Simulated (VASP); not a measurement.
A run of VASP 6.6.1 is set up as follows.

INCAR

```
PREC = Accurate ; ENCUT = 520
EDIFF = 1E-6 ; ISMEAR = 0
SIGMA = 0.012 ; LREAL = False
LASPH = True ; NELM = 150
ALGO = Fast ; ISIF = 2
LWAVE = False ; LCHARG = False
ISPIN = 2 ; MAGMOM = 7 7 0 0 0
LORBIT = 11 ; LMAXMIX = 6
GGA = PE ; NBANDS = 38
```

Contents of KPOINTS:

```
Automatic mesh
0
Gamma
  8 8 5
```

The input POSCAR:

```
Eu2O3
1.0
    3.7882997899      0.0000000000      0.0000000000
   -1.8941498949      3.2807638552      0.0000000000
    0.0000000000      0.0000000000      5.8208371100
Eu O
2 3
Direct
    0.3333333333      0.6666666667      0.2424440900
    0.6666666667      0.3333333333      0.7575559100
    0.3333333333      0.6666666667      0.6511035700
    0.6666666667      0.3333333333      0.3488964300
    0.0000000000      0.0000000000      0.0000000000
```

Potentials or basis: VASP PAW PBE potentials, release 64 (Eu, O).

Run with:

```console
$ cat potpaw_PBE.64/Eu/POTCAR potpaw_PBE.64/O/POTCAR > POTCAR
$ mpirun -np 1 vasp_std > vasp.out
```

Question: What does it give for the band gap on the k mesh?

Answer: None (metal or under the smearing width).

Question: Predict the pressure.

Answer: 2.0 GPa.

Question: What does it give for the site moments?

Answer: Eu +6.05; O -0.14, -0.19 μB.

Forces in eV/Å, atoms in the order of the input:
```
Eu   0.000  0.000  0.084
Eu   0.000  0.000 -0.084
O    0.000  0.000 -0.016
O    0.000  0.000  0.016
O    0.000  0.000  0.000
```

Caveat: spin-orbit coupling is left out, which moves the levels of the heavy elements; without U or exact exchange the f levels are misplaced, which can close gaps and shift moments and volumes. The state reached can hang on the start; a lower one may exist.

The PBE single point behind this (5 atoms in its input) took 14 min of wall time on one MPI rank of Intel Xeon Platinum 8488C (Sapphire Rapids). The host was shared, so the time is rough.
